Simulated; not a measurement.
A plane-wave DFT run (scalar-relativistic PAW potentials unless the input names others): input and command.

```yaml
crystal:
  lattice:
    - [3.0006051317, 0.0, 0.0]
    - [0.0, 3.0006051317, 0.0]
    - [0.0, 0.0, 3.0006051317]
  atoms:
    - { symbol: Al, position: [0.0, 0.0, 0.0] }
    - { symbol: Rh, position: [0.5, 0.5, 0.5] }
basis:
  ecutwfc: 420
kpoints:
  mp_grid: { grid: [14, 14, 14], kspacing: 0.3 }
hamiltonian:
  xc: pbe
scf:
  occupations: { method: gaussian, width: 0.1 }
  max_iter: 80
output:
  forces: true
  eigenvalues: true
  stress: true
```

```bash
dft run input.yaml --threads 1 --pin off --max-ram 1331MiB --backend cpu --events-out ev --progress --plain --runs-dir out
```

Task: Will this input run?

Result: The program refuses it, because of a mesh typed together with a spacing (kpoints.mp_grid.kspacing: not typed → 0.3). Without that key it is accepted.

Abridged log:
```
Error: invalid value for `kpoints.mp_grid.kspacing`: mutually exclusive with `grid` — set one or the other
```